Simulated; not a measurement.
Input for the program (plane-wave DFT, PAW):

```yaml
crystal:
  lattice:
    - [0.0, 2.9171636368, 2.9171636368]
    - [2.9171636368, 0.0, 2.9171636368]
    - [2.9171636368, 2.9171636368, 0.0]
  atoms:
    - { symbol: Sn, position: [0.5, 0.5, 0.5] }
    - { symbol: P, position: [0.0, 0.0, 0.0] }
basis:
  ecutwfc: 420
kpoints:
  mp_grid: { grid: [14, 14, 14] }
hamiltonian:
  xc: pbe
scf:
  occupations: { method: gaussian, width: 0.1 }
output:
  forces: true
  stress: true
  eigenvalues: true
```

It can be run as
```bash
dft run input.yaml --threads 1 --pin off --backend cpu --events-out ev --progress --plain --runs-dir out  # memory cap (--max-ram) not shown
```

Theory: DFT PBE, scalar-relativistic, plane waves, PAW.

Abridged output (final results; tables in files aren't shown):

```
SCF 1 converged in 6 iterations: F = -6779.788387 eV  dr2 = 6.76e-8
SCF converged after 6 iterations
Free energy (F): -6779.788387 eV
Harris-Foulkes:  -6779.788387 eV  (|F-HF|=1.22e-8)
Internal energy: -6779.786244 eV  (E = F + TS)
E sigma→0 (E₀):  -6779.787315 eV
Entropy (-TS):   -0.002143 eV (-1.072 meV/atom)
Fermi energy:    8.116364 eV
--- Per-component energies (eV) ---
  E_band       = -103.124866
  E_kinetic    = 251.753011
  E_local      = -1053.787525  (includes V_loc(G=0)·N_el)
  E_nonlocal   = 1.232230
  E_hartree    = 607.093116
  E_xc         = -441.937025
  E_vxc        = -154.006049  (∫ρ·V_xc dr)
  E_paw        = -4705.469196  (= ΣΔE_a)
  E_vpaw       = -362.513902  (= ΣTr[D̂ρ^β])
  E_aug_tail   = 0.000003  (compensation charges beyond the density's cutoff)
  E_ewald      = -1438.670858
  E_smearing   = -0.002143  (= −TS)
--- Forces (eV/Å), atoms counted from 1 ---
  atom   1  Sn     0.00000000     0.00000000     0.00000000
  atom   2  P      0.00000000     0.00000000     0.00000000
--- Stress (GPa, compression-positive) ---
       -6.934820       0.000000       0.000000
        0.000000      -6.934820       0.000000
        0.000000       0.000000      -6.934820
  P = ⅓ Tr σ = -6.9348 GPa (-69.348 kbar)
--- Band table (eV; the first three rows and the last of 104) ---
  k-point 0: bands = ["-13.2697", "-13.2697", "-13.2697", "-13.2692", "-13.2692", "-3.8197", "5.4219", "7.1498", "7.1498", "7.1498", "13.5136", "13.5136", "13.5136", "14.1097"]
  k-point 1: bands = ["-13.2698", "-13.2698", "-13.2695", "-13.2686", "-13.2686", "-3.7625", "4.9931", "7.1556", "7.1556", "7.4832", "13.0727", "13.0859", "13.0859", "14.2585"]
  k-point 2: bands = ["-13.2711", "-13.2711", "-13.2690", "-13.2661", "-13.2661", "-3.5922", "4.1429", "7.1763", "7.1763", "8.0447", "12.3009", "12.3009", "12.3611", "14.3867"]
  k-point 103: bands = ["-13.2891", "-13.2660", "-13.2659", "-13.2583", "-13.2447", "-1.2107", "1.6058", "3.7632", "4.2245", "8.4074", "10.7961", "13.2853", "14.2930", "15.9662"]
```

The run converged.

Run time: the PBE single point behind this (2 atoms in its input) took 3.2 s of wall time on one thread (processor not recorded). The program was a development build.
